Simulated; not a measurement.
# What moves the field gradients of Li2CO3?

Cell of run 1: a COD entry, atoms as given.

Space group C2/c (No. 15); a = 8.3526, b = 4.9735, c = 6.1894 Å, β = 114.68°.

| site | Wyckoff | site symmetry | x | y | z |
| --- | --- | --- | --- | --- | --- |
| Li | 8f | 1 | 0.6955 | 0.9443 | 0.8312 |
| C | 4e | 2 | 0.5000 | 0.5676 | 0.2500 |
| O7 | 4e | 2 | 0.5000 | 0.8231 | 0.2500 |
| O9 | 8f | 1 | 0.1468 | 0.9366 | 0.3136 |

One atom of each set is listed; the run and its k-mesh use a cell of 12 atoms with edges of 4.86, 4.86, 6.19 Å.

Relaxed positions (PBE, cell held):

Li (0.6976, 0.9475, 0.8362)
C (0.5000, 0.5667, 0.2500)
O7 (0.5000, 0.8240, 0.2500)
O9 (0.1474, 0.9355, 0.3126)

All runs are DFT with the program (plane waves and PAW, scalar-relativistic unless spin–orbit coupling is named, Γ-centred meshes, Fermi–Dirac smearing where given) in this cell.

Run 1: PBE, atoms as given; 420 eV, 6×6×4 k-points, smearing 0.02 eV.
Run 2: PBE, atoms relaxed; 420 eV, 6×6×4 k-points, smearing 0.02 eV.
Run 3: r2SCAN, at the relaxed atoms; 500 eV, 6×6×4 k-points, smearing 0.02 eV.

```
run   C V_zz (η)    O7 V_zz (η)   O9 V_zz (η)
  1  2.65 (0.15)  -11.87 (0.95)  12.36 (0.89)
  2            ?              ?             ?
  3  3.13 (0.13)  -12.41 (0.97)  12.94 (0.88)
```

V_zz in 10²¹ V/m²; 3 of the 4 sets of like atoms are followed.

Task: Estimate the row of run 2.

Result: C: 2.64 (0.14); O7: -11.94 (0.97); O9: 12.51 (0.88). It lies nearest to run 1, from whose tensors on these sites it differs by 0.23 at most (largest principal value of the difference, on O7). Taken one at a time, the functional (r2SCAN with its higher cutoff) moves the tensors on these sites by up to 0.50 (largest principal value of the change, on C), the positions of the atoms (as given or relaxed) by 0.23 (O7).

In runs 1, 3 the atoms aren't at the calculated equilibrium (largest force 0.61, 0.50 eV/Å).

Run times: 3 timed runs behind this (inputs of 12 atoms) took 18 to 41 s of wall time each, on one thread of Arm Neoverse V1. Launch command: `dft run input.yaml --threads 1 --pin off --max-ram 2560MiB --backend cpu --events-out ev --progress --plain --runs-dir out`. The hosts were shared, and the program was a development build.
